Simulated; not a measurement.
Zn3CdS4 (P-43m) from a database of computed structures, relaxed with r2SCAN: the symmetry is P-43m (No. 215, cubic); conventional cell a = 5.511 Å, 20.92 Å³ an atom. Zn is surrounded by 4 S at 2.35 Å; Cd is surrounded by 4 S at 2.51 Å; S is surrounded by 3 Zn at 2.35 Å and 1 Cd at 2.51 Å. The primitive cell holds 8 atoms in 167.37 Å³. The values are computed, non-magnetic, and not measurements.

Computed values: Without spin-orbit coupling PBE's valence top is a threefold level at Γ and the gap is 1.781 eV; with it the level splits into four states above two, Δ₀ = 0.060 eV apart. HSE06 (4×4×4) gives a least gap of 2.94 eV, direct. In PBE's bands the lowest conduction level rises by 0.074 eV from Γ to the point 0.0570 1/Å along Γ–X; the direct gap at Γ is 1.78 eV. r2SCAN's ε∞ is 5.47.

Q: What is the density?

A: The cell holds 3 Zn, 1 Cd, 4 S: M = 3×65.380 + 1×112.414 + 4×32.060 = 436.79 u in V = 167.37 Å³. ρ = 1.66054 × M/V = 1.66054 × 436.79/167.37 = 4.334 g/cm³, for the static r2SCAN lattice.

Q: If the centre of gravity stays and the conduction band doesn't move, what gap follows with spin-orbit coupling?

A: The fourfold level rises by Δ₀/3 = 0.020 eV and the twofold one falls by 2Δ₀/3, so E_g ≈ 1.781 − 0.020 = 1.761 eV. The PBE+SOC run gives 1.760 eV, 0.000 eV from the estimate.

Q: At what wavelength does absorption set in by HSE06, excitons left aside?

A: λ = 1239.84 eV nm/E: 422 nm for the least gap. The direct edge lies in the visible range.

Q: Estimate the electron mass at Γ from the rise of PBE's conduction level.

A: A parabola gives m*/mₑ = (ħ²/2mₑ) k²/ΔE = 3.810 × 0.0570²/0.074 = 0.167. The band flattens away from Γ; with E(1 + E/E_g) = ħ²k²/2m* the mass at the edge is 0.167/(1 + 0.074/1.78) = 0.161 (1/E_g is only a rough value for the bending). It is PBE's mass, and a gap that is too small makes it too light.

Q: What refractive index and reflectivity at normal incidence follow, below the gap and above the phonons?

A: n = √5.47 = 2.339; R = ((n − 1)/(n + 1))² = (1.339/3.339)² = 16.1 % a face.

Only the levels marked +SOC include spin-orbit coupling.

The meshes of the hybrids are coarse, so their gaps aren't converged to the digits shown.

Run times: 6 timed runs behind this (inputs of 8 atoms) needed 9.6 to 81 s of wall time each (median 27 s), on 4 threads of Arm Neoverse V2. Among them: PBE band structure, 9.6 s; PBE relaxation, 9.9 s; r2SCAN relaxation, 17 s; HSE06 single point, 81 s. Launch command: `dft run input.yaml --threads 4 --pin off --max-ram 5529MiB --backend cpu --events-out ev --progress --plain --runs-dir out`. This isn't a like-for-like benchmark. The hosts were shared, so the times are rough. The program was a development build.
